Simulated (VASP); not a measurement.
CeB2Rh3:

```xyz
6
Lattice="5.4990 0.0000 0.0000 -2.7495 4.7623 0.0000 0.0000 0.0000 3.0850" Properties=species:S:1:pos:R:3 pbc="T T T"
Ce    0.0000    0.0000    0.0000
Rh   -1.3747    2.3811    1.5425
Rh    1.3747    2.3811    1.5425
Rh    2.7495    0.0000    1.5425
B     2.7495    1.5874    0.0000
B     0.0000    3.1748    0.0000
```

* Program: VASP 6.6.1
* Task: relaxation of cell and atoms
* Functional: PBEsol
* Dispersion: D4
* Potentials or basis: VASP PAW PBE potentials, release 64 (Ce, Rh_pv, B)
* Cutoff: 600 eV
* k mesh: 5 × 5 × 7
* Occupations: fermi-dirac, width 0.05 eV
* Spin: collinear spin, ferromagnetic start
* Starting moments: [1.0, 0.6, 0.6, 0.6, 0.0, 0.0] μB

At the start: pressure -11.6 GPa; volume 13.46 Å³/atom.

Question: Where does the relaxation end?

Answer: Over 10 steps the energy falls by 27.2 meV/atom and the volume is 12.77 Å³/atom (-5.2 %); space group P6/mmm (No. 191, to 0.05 Å); moment 0.01 μB per cell.

Step by step:
```csv
step,energy change (eV),largest force (eV/Å),pressure (GPa),volume (Å³)
1,0.0000,0.0000,-11.60,80.79
2,0.3649,0.0000,27.48,69.92
3,-0.1609,0.0000,-0.22,76.69
4,-0.1611,0.0000,0.01,76.61
5,-0.1611,0.0000,0.26,76.53
6,-0.1624,0.0000,0.19,76.54
7,-0.1631,0.0000,0.19,76.56
8,-0.1631,0.0000,0.18,76.56
9,-0.1630,0.0000,-0.42,76.74
10,-0.1631,0.0000,0.05,76.61
```

Final structure:
```xyz
6
Lattice="5.3784 0.0000 0.0000 -2.6892 4.6578 0.0000 0.0000 0.0000 3.0582" Properties=species:S:1:pos:R:3 pbc="T T T"
Ce   -2.6892    4.6578    3.0582
Rh   -1.3446    2.3289    1.5291
Rh    1.3446    2.3289    1.5291
Rh    2.6892    0.0000    1.5291
B     2.6892    1.5526    3.0582
B     0.0000    3.1052    0.0000
```

Caveat: the magnetic or orbital state may not be the lowest; the PAW data sets were made with another functional, which shifts forces and pressure a little; without U or exact exchange the f levels are misplaced, which can close gaps and shift moments and volumes; pairwise dispersion overbinds metals, which lowers pressure and volume.

Timing: the PBEsol+D4 cell relaxation behind this (6 atoms in its input) took 35 min (wall time) on one MPI rank of Intel Xeon Platinum 8375C (Ice Lake). The command was `mpirun -np 1 vasp_std > vasp.out`. The host was shared, so the time is rough.
